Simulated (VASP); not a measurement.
# Si (P6_3/mmc) in VASP: notebook

The runs below take Si through relaxation of cell and atoms, with PBE, PBE+D3(BJ), PBEsol.

Everything below comes from runs of VASP 6.6.1. Logs are shortened: lines on timing, memory, paths and dates and some standing lists are left out, and cuts for length are marked.

## (1) Starting point

Symmetry: P6_3/mmc, No. 194, hexagonal system. Conventional cell: a = 3.850 Å, b = 3.850 Å, c = 6.364 Å, α = 90.00°, β = 90.00°, γ = 120.00°. Around Si (site symmetry 3m) lie 4 Si at 2.36 to 2.38 Å.

This isn't the form of Si at room conditions, which is diamond.

## (2) Relaxation of cell and atoms, PBE

The input, INCAR:

```
  PREC = Accurate
  ENCUT = 600
  EDIFF = 1E-7
  ISMEAR = 0
  SIGMA = 0.03
  LREAL = F
  LASPH = T
  NELM = 80
  ALGO = Normal
  ISIF = 3
  LWAVE = F
  LCHARG = F
  GGA = PE
  IBRION = 2
  NSW = 90
  EDIFFG = -0.005
```

The input, KPOINTS:

```
Automatic mesh
0
Gamma
  9 9 4
```

The input, POSCAR:

```
Si                                      
1.0
    3.8501511975     -0.0000000000      0.0000000000
   -1.9250755988      3.3343287455      0.0000000000
    0.0000000000      0.0000000000      6.3639078349
  Si            
     4
Direct
     0.3333333300000021    0.6666666699999979    0.0629776116989583
     0.6666666699999979    0.3333333300000021    0.5629776116989582
     0.3333333300000021    0.6666666699999979    0.4370223883010417
     0.6666666699999979    0.3333333300000021    0.9370223883010418
```

Potentials or basis: VASP PAW PBE potentials, release 64 (Si).

Launch:

```console
cat potpaw_PBE.64/Si/POTCAR > POTCAR
mpirun -np 1 vasp_std > vasp.out
```

OUTCAR:

```text
PREC = Accurate
   ENCUT = 600
   EDIFF = 1E-7
   ISMEAR = 0
   LREAL = F
   LASPH = T
   NELM = 80
   ISIF = 3
   GGA = PE
   IBRION = 2
   NSW = 90
   EDIFFG = -0.005

 ion  position               nearest neighbor table
   1  0.333  0.667  0.063-   4 2.36   4 2.36   4 2.36   3 2.38
   2  0.667  0.333  0.563-   3 2.36   3 2.36   3 2.36   4 2.38
   3  0.333  0.667  0.437-   2 2.36   2 2.36   2 2.36   1 2.38
   4  0.667  0.333  0.937-   1 2.36   1 2.36   1 2.36   2 2.38

  LATTYP: Found a hexagonal cell.
 ALAT       =     3.8501511975
 C/A-ratio  =     1.6528981613

  Lattice vectors:

 A1 = (   3.8501511975,   0.0000000000,   0.0000000000)
 A2 = (  -1.9250755988,   3.3343287455,   0.0000000000)
 A3 = (   0.0000000000,   0.0000000000,   6.3639078349)

Analysis of symmetry for initial positions (statically):
=====================================================================
 Subroutine PRICEL returns:
 Original cell was already a primitive cell.

 Routine SETGRP: Setting up the symmetry group for a
 hexagonal supercell.

 Subroutine GETGRP returns: Found 24 space group operations
 (whereof 12 operations were pure point group operations)
 out of a pool of 24 trial point group operations.

The static configuration has the point symmetry D_3d.
 The point group associated with its full space group is D_6h.

Analysis of symmetry for dynamics (positions and initial velocities):
=====================================================================
 Subroutine PRICEL returns:
 Original cell was already a primitive cell.

 Routine SETGRP: Setting up the symmetry group for a
 hexagonal supercell.

 Subroutine GETGRP returns: Found 24 space group operations
 (whereof 12 operations were pure point group operations)
 out of a pool of 24 trial point group operations.

The dynamic configuration has the point symmetry D_3d.
 The point group associated with its full space group is D_6h.

 Subroutine INISYM returns: Found 24 space group operations
 (whereof 12 operations are pure point group operations),
 and found     1 'primitive' translations

----------------------------------------------------------------------------------------

                                     Primitive cell

  volume of cell :      81.6977

  direct lattice vectors                    reciprocal lattice vectors
     3.850151197  0.000000000  0.000000000     0.259730060  0.149955220  0.000000000
    -1.925075599  3.334328746  0.000000000     0.000000000  0.299910440  0.000000000
[... 163 lines left out ...]
     -0.00000      2.22289      0.40078        -0.000000      0.000000     -0.007260
      1.92508      1.11144      3.58274         0.000000     -0.000000     -0.007260
     -0.00000      2.22289      2.78117        -0.000000      0.000000      0.007260
      1.92508      1.11144      5.96312         0.000000     -0.000000      0.007260
 -----------------------------------------------------------------------------------
    total drift:                               -0.000001      0.000001     -0.000000

  FREE ENERGIE OF THE ION-ELECTRON SYSTEM (eV)
  ---------------------------------------------------
  free  energy   TOTEN  =       -21.6549712403 eV

  energy  without entropy=      -21.6549712403  energy(sigma->0) =      -21.65497124

--------------------------------------- Ionic step        2  -------------------------------------------

 number of electron      16.0000000 magnetization

 Free energy of the ion-electron system (eV)
  ---------------------------------------------------
  ext. energy  EPLUGINS =         0.00000000
  ---------------------------------------------------
  free energy    TOTEN  =       -21.65497991 eV

  energy without entropy =      -21.65497991  energy(sigma->0) =      -21.65497991

 E-fermi :   5.9935     XC(G=0):  -9.3259

 val. band max:        5.8691649051   @ k =   0.0000   0.0000   0.0000
 cond. band min:       6.3579832007   @ k =   0.4444   0.0000   0.0000
 fundamental gap:      0.4888182956
 Fermi energy:         5.9935155002

 k-point     1 :       0.0000    0.0000    0.0000
  band No.  band energies     occupation
      1      -6.2100      2.00000
      2      -3.9636      2.00000
      3      -1.2597      2.00000
      4       4.3755      2.00000
      5       4.3755      2.00000
      6       5.5349      2.00000
      7       5.8692      2.00000
      8       5.8692      2.00000
      9       6.8633      0.00000
     10       7.8857      0.00000
     11       7.8857      0.00000
     12       8.1924      0.00000
[... 331 lines left out ...]
 k-point    24 :       0.3333    0.3333    0.2500
  band No.  band energies     occupation
      1      -2.9835      2.00000
      2      -2.9835      2.00000
      3      -1.0964      2.00000
      4      -1.0964      2.00000
      5       0.9619      2.00000
      6       2.1822      2.00000
      7       3.0732      2.00000
      8       3.0732      2.00000
      9       7.5968      0.00000
     10       8.7788      0.00000
     11       8.7788      0.00000
     12      11.2389      0.00000

 [... further k-points ...]

------------------------ aborting loop because EDIFF is reached ----------------------------------------

  FORCE on cell =-STRESS in cart. coord.  units (eV):
  Direction    XX          YY          ZZ          XY          YZ          ZX
  --------------------------------------------------------------------------------------
  -------------------------------------------------------------------------------------
  Total        0.0034851      0.0034851     -0.0110498     -0.0000000      0.0000000      0.0000000
  in kB        0.0683379      0.0683379     -0.2166714     -0.0000000      0.0000000      0.0000000
  external PRESSURE =      -0.0266652 kB  Pullay stress =       0.0000000 kB

 VOLUME and BASIS-vectors are now :
 -----------------------------------------------------------------------------
  energy-cutoff  :      600.00
  volume of cell :       81.71
      direct lattice vectors                 reciprocal lattice vectors
     3.850628480 -0.000000000  0.000000000     0.259697866  0.149936633  0.000000000
    -1.925314240  3.334742084 -0.000000000     0.000000000  0.299873266  0.000000000
     0.000000000  0.000000000  6.363085235     0.000000000  0.000000000  0.157156468

 POSITION                                       TOTAL-FORCE (eV/Angst)
 -----------------------------------------------------------------------------------
     -0.00000      2.22316      0.40038         0.000000     -0.000000     -0.000884
      1.92531      1.11158      3.58192        -0.000000      0.000000     -0.000884
     -0.00000      2.22316      2.78116        -0.000000     -0.000000      0.000884
      1.92531      1.11158      5.96270        -0.000000      0.000000      0.000884
 -----------------------------------------------------------------------------------
    total drift:                               -0.000001      0.000001     -0.000000

  FREE ENERGIE OF THE ION-ELECTRON SYSTEM (eV)
  ---------------------------------------------------
  free  energy   TOTEN  =       -21.6549799094 eV

  energy  without entropy=      -21.6549799094  energy(sigma->0) =      -21.65497991

 reached required accuracy - stopping structural energy minimisation
```

CONTCAR:

```text
Si
   1.00000000000000
     3.8506284795496479   -0.0000000000000071    0.0000000000000000
    -1.9253142398248364    3.3347420838797892   -0.0000000000000000
     0.0000000000000000    0.0000000000000000    6.3630852348886977
  Si
     4
Direct
     0.3333333300000021    0.6666666699999979    0.0629225742504071
     0.6666666699999979    0.3333333300000021    0.5629225742503999
     0.3333333300000021    0.6666666699999979    0.4370774257495929
     0.6666666699999979    0.3333333300000021    0.9370774257496001

  0.00000000E+00  0.00000000E+00  0.00000000E+00
  0.00000000E+00  0.00000000E+00  0.00000000E+00
  0.00000000E+00  0.00000000E+00  0.00000000E+00
  0.00000000E+00  0.00000000E+00  0.00000000E+00
```

Wall time 76 s (1 thread of AMD EPYC 7R43 (Zen 3), shared host); peak memory 0.19 GiB.

What came out:

```yaml
Free_energy: -21.6550 eV
Relaxed_volume: 20.43 Å³/atom
Relaxed_cell: a = 3.851 Å, b = 3.851 Å, c = 6.363 Å, α = 90.00°, β = 90.00°, γ = 120.00°
Space_group_after_relaxing_to_0.05_Å: P6_3/mmc (No. 194)
Energy_gained_by_relaxing: 0.0 meV/atom
Ionic_steps: 2
Pressure_after_relaxing: 0.0 GPa
Band_gap_on_the_k_mesh: 0.49 eV, indirect (least direct gap 0.99 eV)
```

Final structure:
```cif
data_structure
_symmetry_space_group_name_H-M 'P 1'
_symmetry_Int_Tables_number 1
_cell_length_a 3.8506
_cell_length_b 3.8506
_cell_length_c 6.3631
_cell_angle_alpha 90.000
_cell_angle_beta 90.000
_cell_angle_gamma 120.000
_cell_volume 81.71
loop_
_atom_site_label
_atom_site_type_symbol
_atom_site_fract_x
_atom_site_fract_y
_atom_site_fract_z
_atom_site_occupancy
Si1 Si 0.33333 0.66667 0.06292 1
Si2 Si 0.66667 0.33333 0.56292 1
Si3 Si 0.33333 0.66667 0.43708 1
Si4 Si 0.66667 0.33333 0.93708 1
```

Caveat: an odd mesh through Γ misses points on the zone boundary, where band edges often lie.

(Continued in part 2 of 2.)
